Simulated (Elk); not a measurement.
**NdAs: Fourier components of the all-electron density**

```yaml
crystal:
  lattice:
    - [0.00000, 2.97900, 2.97900]
    - [2.97900, 0.00000, 2.97900]
    - [2.97900, 2.97900, 0.00000]
  atoms:
    - { symbol: Nd, position: [0.00000, 0.00000, 0.00000] }
    - { symbol: As, position: [0.50000, 0.50000, 0.50000] }
```

Atoms are numbered in the order listed.

Conventional cell: a = 5.958 Å, b = 5.958 Å, c = 5.958 Å, α = 90.00°, β = 90.00°, γ = 90.00°. Nd (atom 1) has 6 As at 2.98 Å as nearest neighbours. As (atom 2) is surrounded by 6 Nd at 2.98 Å.

The geometry is COD entry 9008685, unchecked; take it as a test cell.

Semilocal functionals without a Hubbard term describe localised f shells poorly; where the shell is localised, the real material differs.

Runs of this kind can end on a higher state of the open shell or of the magnetic order, so this needn't be the ground state of the method.

Spin–orbit coupling is left out, though it moves levels of the heavy atoms by tenths of an eV or more.

Level of theory: Elk 11.2.3 with local patches, DFT, PBE, all-electron APW+lo, Dirac cores, scalar-relativistic bands.

The runs use a Γ-centred 10×10×10 k mesh, Fermi–Dirac smearing of 0.0816 eV, R·Kmax = 8 on the mean sphere radius, lmax = 10, spin-polarised from start moments Nd1 up, ending with a cell moment of 3.02 μB; no run of a second program bears this one out, and levels, gaps and moments can depend on Elk's basis and start.

|F| is in electrons for the cell listed above (2 atoms), for atoms at rest (no thermal factor, no anomalous dispersion); h k l refer to that cell's reciprocal vectors, one member of each set of equal d and |F|.

Problem. List the first reflections with d and |F|.

Solution. 
```json
{"h k l": "0 1 0", "count": "8", "d (Å)": "3.4399", "sin θ/λ (1/Å)": "0.145", "F modulus (e)": "23.41"}
{"h k l": "0 1 1", "count": "6", "d (Å)": "2.9790", "sin θ/λ (1/Å)": "0.168", "F modulus (e)": "78.25"}
{"h k l": "2 1 1", "count": "12", "d (Å)": "2.1065", "sin θ/λ (1/Å)": "0.237", "F modulus (e)": "70.60"}
{"h k l": "0 1 2", "count": "24", "d (Å)": "1.7964", "sin θ/λ (1/Å)": "0.278", "F modulus (e)": "20.03"}
{"h k l": "2 0 0", "count": "8", "d (Å)": "1.7199", "sin θ/λ (1/Å)": "0.291", "F modulus (e)": "65.41"}
{"h k l": "0 2 2", "count": "6", "d (Å)": "1.4895", "sin θ/λ (1/Å)": "0.336", "F modulus (e)": "61.57"}
{"h k l": "1 -2 0", "count": "24", "d (Å)": "1.3669", "sin θ/λ (1/Å)": "0.366", "F modulus (e)": "17.74"}
{"h k l": "1 2 3", "count": "24", "d (Å)": "1.3322", "sin θ/λ (1/Å)": "0.375", "F modulus (e)": "58.26"}
{"h k l": "2 3 3", "count": "24", "d (Å)": "1.2162", "sin θ/λ (1/Å)": "0.411", "F modulus (e)": "55.55"}
{"h k l": "3 1 3", "count": "24", "d (Å)": "1.1466", "sin θ/λ (1/Å)": "0.436", "F modulus (e)": "16.42"}
{"h k l": "0 3 0", "count": "8", "d (Å)": "1.1466", "sin θ/λ (1/Å)": "0.436", "F modulus (e)": "16.50"}
{"h k l": "2 2 4", "count": "12", "d (Å)": "1.0532", "sin θ/λ (1/Å)": "0.475", "F modulus (e)": "51.05"}
{"h k l": "2 -2 -1", "count": "48", "d (Å)": "1.0071", "sin θ/λ (1/Å)": "0.496", "F modulus (e)": "15.56"}
{"h k l": "3 -1 0", "count": "24", "d (Å)": "0.9930", "sin θ/λ (1/Å)": "0.504", "F modulus (e)": "49.25"}
{"h k l": "3 3 0", "count": "6", "d (Å)": "0.9930", "sin θ/λ (1/Å)": "0.504", "F modulus (e)": "49.20"}
{"h k l": "3 4 1", "count": "24", "d (Å)": "0.9420", "sin θ/λ (1/Å)": "0.531", "F modulus (e)": "47.48"}
{"h k l": "4 3 4", "count": "24", "d (Å)": "0.9086", "sin θ/λ (1/Å)": "0.550", "F modulus (e)": "15.02"}
{"h k l": "0 2 4", "count": "24", "d (Å)": "0.8982", "sin θ/λ (1/Å)": "0.557", "F modulus (e)": "45.95"}
{"h k l": "4 0 0", "count": "8", "d (Å)": "0.8600", "sin θ/λ (1/Å)": "0.581", "F modulus (e)": "44.66"}
{"h k l": "5 2 2", "count": "24", "d (Å)": "0.8343", "sin θ/λ (1/Å)": "0.599", "F modulus (e)": "14.41"}
{"h k l": "3 0 4", "count": "24", "d (Å)": "0.8343", "sin θ/λ (1/Å)": "0.599", "F modulus (e)": "14.43"}
{"h k l": "3 1 -2", "count": "24", "d (Å)": "0.8262", "sin θ/λ (1/Å)": "0.605", "F modulus (e)": "43.14"}
{"h k l": "2 -3 1", "count": "48", "d (Å)": "0.7962", "sin θ/λ (1/Å)": "0.628", "F modulus (e)": "41.99"}
{"h k l": "4 5 4", "count": "24", "d (Å)": "0.7757", "sin θ/λ (1/Å)": "0.645", "F modulus (e)": "14.10"}
{"h k l": "2 4 -1", "count": "48", "d (Å)": "0.7757", "sin θ/λ (1/Å)": "0.645", "F modulus (e)": "13.98"}
{"h k l": "0 4 4", "count": "6", "d (Å)": "0.7447", "sin θ/λ (1/Å)": "0.671", "F modulus (e)": "39.76"}
{"h k l": "5 5 3", "count": "24", "d (Å)": "0.7279", "sin θ/λ (1/Å)": "0.687", "F modulus (e)": "13.64"}
{"h k l": "0 1 5", "count": "24", "d (Å)": "0.7225", "sin θ/λ (1/Å)": "0.692", "F modulus (e)": "38.88"}
{"h k l": "4 3 -1", "count": "24", "d (Å)": "0.7225", "sin θ/λ (1/Å)": "0.692", "F modulus (e)": "38.75"}
{"h k l": "3 3 -2", "count": "24", "d (Å)": "0.7022", "sin θ/λ (1/Å)": "0.712", "F modulus (e)": "37.82"}
```

Problem. What is F(000)?

Solution. The number of electrons in the cell, 93.

The Elk run behind this (2 atoms in its input) took 3.8 min on one thread of Arm Neoverse V1. The command was `OMP_NUM_THREADS=1 elk`. The host was shared, so the time is rough.
